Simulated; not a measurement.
# BeTe (F-43m): a single-point run

The task is a single-point run on BeTe (F-43m). The structure is shown as the input types it.

The COD entry's cell or inner coordinates are ideal or old and differ from later refinements, so a difference from it is no clean test against experiment.

Computed with an electronic-structure code (DFT PBE, scalar-relativistic, plane waves, PAW, unless a step's input says otherwise).

**Experimental background.**

The cubic cell edge of zincblende BeTe is given as 5.627 Å, an experimental value quoted from earlier work [1], and as 5.626 Å in reference works [2, 3], one of which places it at room temperature [3]. Either serves to check a calculated lattice constant, though not at the level of the last digit. A compiled Be–Te bond length of 2.41 Å [4] is an old value, about 0.03 Å shorter than the cell edge implies, and the cell edge is the better reference.

Two experimental values of the absolute gap, 2.7 and 2.8 eV, are quoted from earlier work [1]. The gap is identified as indirect, with the conduction band minimum at X, on the strength of a band-structure calculation [1]. A calculation without spin-orbit coupling places the valence band maximum too low, and so overestimates this gap by roughly 0.3 eV relative to one that includes it.

Angle-resolved photoemission on a 100 nm film grown by molecular beam epitaxy on GaAs(100), with a Te-rich (2×1) surface, gives two energies relative to the valence band maximum. A peak near −1 eV is assigned, with the help of calculated spectra, to the split-off band close to Γ [1]; it approximates the spin-orbit splitting there. A non-dispersive peak at −5.5 eV is attributed to a high density of states near X in the lower valence bands [1], and is better compared with a density of states than with a single band energy.

Sources

[1] "The band structure of BeTe - a combined experimental and theoretical study" (1997, arXiv:cond-mat/9712266)
[2] a printed reference work, on cubic zinc sulfide structure type and related compounds
[3] a printed reference work, on general properties of tetrahedral semiconductors
[4] a printed reference work, on covalent radii and interatomic distances in crystals

The runs below aren't set against these values.

## 1. The starting structure

It takes space group F-43m (No. 216, cubic). The conventional cell has a = 10.705 Å, b = 10.705 Å, c = 10.705 Å, α = 90.00°, β = 90.00°, γ = 90.00°.

Structure file:

```
Be Te
1.0
     0.00000    5.35262    5.35262
     5.35262    0.00000    5.35262
     5.35262    5.35262    0.00000
Be Te
1 1
Direct
  0.00000 0.00000 0.00000
  0.75000 0.75000 0.75000
```

## 2. Input and run

File input.yaml:

```yaml
crystal:
  lattice:
    - [0.0, 5.35261929, 5.35261929]
    - [5.35261929, 0.0, 5.35261929]
    - [5.35261929, 5.35261929, 0.0]
  atoms:
    - { symbol: Be, position: [0.0, 0.0, 0.0] }
    - { symbol: Te, position: [0.75, 0.75, 0.75] }
basis:
  ecutwfc: 420
  ecutrho_ratio: 4
kpoints:
  mp_grid: { grid: [10, 10, 10] }
hamiltonian:
  xc: pbe
scf:
  occupations: { method: gaussian, width: 0.05 }
  max_iter: 60
output:
  forces: true
  stress: true
```

Run with:

```bash
dft run input.yaml --threads 2 --pin off --max-ram 2662MiB --backend cpu --events-out ev --progress --plain --runs-dir out
```

What happens when this is run?

This run ends as converged. Convergence says nothing about whether the input makes sense.

The structure is inflated by the factor 1.89 between bohr and ångström. The shortest distance in the input is 4.64 Å, between atoms 1 (Be) and 2 (Te).

The cure: convert the lengths to the unit that the input reads.
